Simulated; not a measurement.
Runs of the program on ScF3. The structure is cubic, space group Pm-3m (No. 221). The conventional cell has a = 4.012 Å, b = 4.012 Å, c = 4.012 Å, α = 90.00°, β = 90.00°, γ = 90.00°. Sc (site symmetry m-3m) is surrounded by 6 F at 2.01 Å. F (site symmetry 4/mmm) has 2 Sc at 2.01 Å as nearest neighbours.

```csv
task,level,k mesh,atoms under strain,gap on the mesh (eV)
elastic constants,PBEsol,5 × 5 × 5,clamped,6.35
Born charges and dielectric tensor,PBEsol,7 × 7 × 7,-,(a)
Born charges and dielectric tensor,LDA,7 × 7 × 7,-,6.24
phonons,PBEsol,5 × 5 × 5,-,6.35
```

Alike in all rows: potentials or basis built-in PAW; no spin polarisation; cell as given; cutoff (eV) 420; smearing fixed.

**Question.** Estimate the missing entries.

**Answer.** (a) 6.32.

Caveats: odd divisions of the mesh miss points on the zone boundary, where band edges often lie, so the gap on the mesh can be too wide.

A k mesh can miss the band edges.

Runs at the PBE level aren't shown here.

Cost: 4 timed runs behind this took 13 to 43 s of wall time each, on 2 threads of Intel Xeon at 2.5 GHz (Skylake/Cascade Lake). The hosts were shared, so the times are rough. The program was a development build.
